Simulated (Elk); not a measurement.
# Ce (Fm-3m): Fourier components of the computed spin density

```xyz
1
Lattice="0.0000 2.5806 2.5806 2.5806 0.0000 2.5806 2.5806 2.5806 0.0000" Properties=species:S:1:pos:R:3 pbc="T T T"
Ce    0.0000    0.0000    0.0000
```

The geometry is a structure as deposited in COD, held fixed and not relaxed.

Functional, mesh and filling: LDA, 8×8×8 k mesh, Fermi–Dirac smearing of 0.1 eV. Elk is version 11.2.3 with local patches, all-electron APW+lo. Site moments are integrated in spheres about the atoms. Seed fields start moments on Ce↑.

Site moments (μB): Ce 0.65. Cell moment 0.76 μB.

F_M is the Fourier component of the spin density over the cell (no orbital part, no thermal factor), F_c that of the electron density; indices refer to the reciprocal vectors of the cell shown.

```csv
h k l,equivalent reflections,sin θ/λ (1/Å),size of F_M (μB/cell),size of F_c (e/cell)
0 0 0,1,0.000,0.758,58.00
0 1 0,8,0.168,?,48.32
0 -1 -1,6,0.194,0.385,46.56
2 1 1,12,0.274,0.285,?
0 -1 -2,24,0.321,0.223,38.92
-2 0 0,8,0.336,0.206,38.18
0 2 2,6,0.388,0.154,35.66
-1 2 0,24,0.422,0.131,34.19
-1 -2 -3,24,0.433,0.123,33.72
2 3 3,24,0.475,0.093,32.09
3 1 3,24,0.503,0.077,31.01
0 3 0,8,0.503,0.074,31.02
-2 -2 -4,12,0.548,0.062,29.49
2 -2 -1,48,0.573,0.050,?
3 -1 0,24,0.581,0.044,28.38
3 3 0,6,0.581,0.042,28.36
3 4 1,24,0.613,0.035,27.39
4 3 4,24,0.635,0.026,26.72
0 -2 -4,24,0.643,0.027,26.51
4 0 0,8,0.671,0.015,25.68
5 2 2,24,0.692,0.021,25.14
3 0 4,24,0.692,0.014,25.12
3 1 -2,24,0.699,0.020,24.96
-2 3 -1,48,0.725,0.011,24.26
4 5 4,24,0.744,0.005,23.78
-2 -4 1,48,0.744,0.009,23.78
```

Task: What belongs in the row "2 -2 -1", column "size of F_c (e/cell)"?

Result: 28.65.

Task: Fill in "size of F_c (e/cell)" for the row "2 1 1".

Result: 41.60.

Task: What belongs in the row "0 1 0", column "size of F_M (μB/cell)"?

Result: 0.439.

Task: One atom carries nearly all of the moment. What form factor |F_M|/|F_M(000)| does (-2 0 0) give?

Result: 0.27 at sin θ/λ = 0.336 1/Å.

Elk makes no search for lower states. Without U a semilocal functional puts the f levels too near the Fermi level, which can change moments and the order of magnetic states; site and cell moments are spin moments. Spin–orbit coupling is left out although heavy atoms are present. With open f shells a run can end in a state that isn't the lowest. The state reached may lie above the lowest one, so it isn't offered as the ground state. The magnetic state is the one that this cell and start allow. It needn't be the compound's measured order, which may need a larger cell or be absent.

The Elk run behind this took 25 s of wall time on 2 threads of Arm Neoverse V2. Launch command: `OMP_NUM_THREADS=2 elk`. The host was shared with other jobs.
